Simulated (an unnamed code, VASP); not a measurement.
Given: the input of a run of VASP 6.6.1 on SnS.

INCAR

```
SYSTEM = SnS
PREC = Accurate ; ENCUT = 520
EDIFF = 1E-7 ; ISMEAR = -1
SIGMA = 0.05 ; LREAL = .FALSE.
LASPH = .TRUE. ; NELM = 80
ALGO = Normal ; ISIF = 2
LWAVE = .FALSE. ; LCHARG = .FALSE.
GGA = PE ; NBANDS = 28
```

KPOINTS

```
regular mesh
0
G
  7 7 7
  0 0 0
```

The input POSCAR:

```
SnS
1.0
    2.0600801175     -5.7014753493      0.0000000000
    2.0600801175      5.7014753493      0.0000000000
    0.0000000000      0.0000000000      4.1489655983
Sn S
2 2
Direct
    0.1200000000      0.8800000000      0.7500000000
    0.8800000000      0.1200000000      0.2500000000
    0.3490000000      0.6510000000      0.7500000000
    0.6510000000      0.3490000000      0.2500000000
```

Potentials or basis: VASP PAW PBE potentials, release 64 (Sn_d, S).

Command:

```console
$ cat potpaw_PBE.64/Sn_d/POTCAR potpaw_PBE.64/S/POTCAR > POTCAR
$ mpirun -np 1 vasp_std > vasp.out
```

Question: Translate it to the unnamed code. Potentials there: unnamed-code PAW.

Answer: As run (the cutoff follows the program's own potentials):

File input.yaml:

```yaml
crystal:
  lattice:
    - [2.0600801175, -5.7014753493, 0.0]
    - [2.0600801175, 5.7014753493, 0.0]
    - [0.0, 0.0, 4.1489655983]
  atoms:
    - { symbol: Sn, position: [0.12, 0.88, 0.75] }
    - { symbol: Sn, position: [0.88, 0.12, 0.25] }
    - { symbol: S, position: [0.349, 0.651, 0.75] }
    - { symbol: S, position: [0.651, 0.349, 0.25] }
hamiltonian:
  xc: pbe
  pseudopotentials: { kind: paw }
kpoints:
  mp_grid: { grid: [7, 7, 7] }
scf:
  occupations: { method: fermi_dirac, width: 0.05 }
output:
  forces: true
  stress: true
  eigenvalues: true
```

Potentials or basis: unnamed-code PAW.

Launch:

```bash
$ dft run input.yaml --threads 1 --pin off --max-ram 3584MiB --backend cpu --events-out ev --progress --plain --runs-dir out
```

Both were run:

|  | VASP | unnamed code | unnamed code less VASP |
| --- | --- | --- | --- |
| gap on the k mesh at the Fermi level (eV) | 0.77 | 0.78 | +0.012 |
| least direct gap on the mesh (eV) | 0.94 | 0.94 | -0.001 |
| pressure (GPa) | -0.3 | -0.3 | +0.05 |
| largest component of the traceless stress (GPa) | 1.15 | 1.19 | +0.033 |
| rms of the force components (eV/Å) | 0.132 | 0.132 | -0.0004 |

Atom by atom the forces differ by 0.001 eV/Å (rms over components).

Caveats: spin-orbit coupling is left out, which moves the levels of the heavy elements; the cell was measured hot, at 905 K; an odd mesh through Γ misses points on the zone boundary, where band edges often lie (VASP); odd divisions of the mesh miss points on the zone boundary, where band edges often lie, so the gap on the mesh can be too wide (unnamed code).

Cost of the runs:

|  | VASP | unnamed code |
| --- | --- | --- |
| wall time | not given | 5.8 s |
| run on | 1 core | 1 thread |
| processor | Intel Xeon Platinum 8375C (Ice Lake) | Intel Xeon at 2.3 GHz |
| launch command | `mpirun -np 1 vasp_std > vasp.out` | `dft run input.yaml --threads 1 --pin off --max-ram 3584MiB --backend cpu --events-out ev --progress --plain --runs-dir out` |

Each time is that of a single run on a shared host, so it is rough. A run may also have computed things that aren't shown. The unnamed code was a development build. These times show the scale of the cost.
